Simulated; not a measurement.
Crystal: Cu2O (Cuprite).

```
CELL_PARAMETERS angstrom
4.26000 0.00000 0.00000
0.00000 4.26000 0.00000
0.00000 0.00000 4.26000
ATOMIC_POSITIONS crystal
Cu 0.75000 0.25000 0.75000
Cu 0.75000 0.75000 0.25000
Cu 0.25000 0.75000 0.75000
Cu 0.25000 0.25000 0.25000
O 0.50000 0.50000 0.50000
O 0.00000 0.00000 0.00000
```

| Property | Result |
| --- | --- |
| Program | unnamed code |
| Task | relaxation of cell and atoms |
| Functional | r2SCAN |
| Dispersion | rVV10 |
| Potentials or basis | built-in PAW |
| Cutoff | 500 eV (not typed: the program's choice for these potentials) |
| k mesh | 6 × 6 × 6 |
| Occupations | fermi-dirac, width 0.05 eV |
| Spin | no spin polarisation |

At the start: volume 12.88 Å³/atom.

Where does the relaxation end?

It ends after 5 steps and the volume is 12.61 Å³/atom (-2.1 %); space group Pn-3m (No. 224, to 0.05 Å).

Step by step:
| step | energy change (eV) | largest force (eV/Å) | volume (Å³) |
| --- | --- | --- | --- |
| 1 | 0.0000 | 0.0000 | 77.31 |
| 2 | -0.0111 | 0.0000 | 76.51 |
| 3 | -0.0157 | 0.0000 | 75.62 |
| 4 | -0.0156 | 0.0000 | 75.66 |
| 5 | -0.0143 | 0.0000 | 75.66 |

Final structure:
```
Cu O
1.0
     4.22943    0.00000    0.00000
     0.00000    4.22943    0.00000
     0.00000    0.00000    4.22943
Cu O
4 2
Direct
  0.75000 0.25000 0.75000
  0.75000 0.75000 0.25000
  0.25000 0.75000 0.75000
  0.25000 0.25000 0.25000
  0.50000 0.50000 0.50000
  0.00000 0.00000 0.00000
```

Caveat: the plane-wave basis is chosen anew once the cell has moved, so the energies of steps on either side of that aren't comparable; the PAW data sets come from PBE, with cores solved anew for the run's functional, which leaves a small shift of forces and pressure.

Time and hardware: the run behind this (6 atoms in its input) needed 28 s (wall time) on 2 threads of Intel Xeon Platinum 8375C (Ice Lake), with a peak memory of 0.71 GiB. Command: `dft run input.yaml --threads 2 --pin off --max-ram 5120MiB --backend cpu --events-out ev --progress --plain --runs-dir out`. The host was shared with other jobs. The program was a development build.
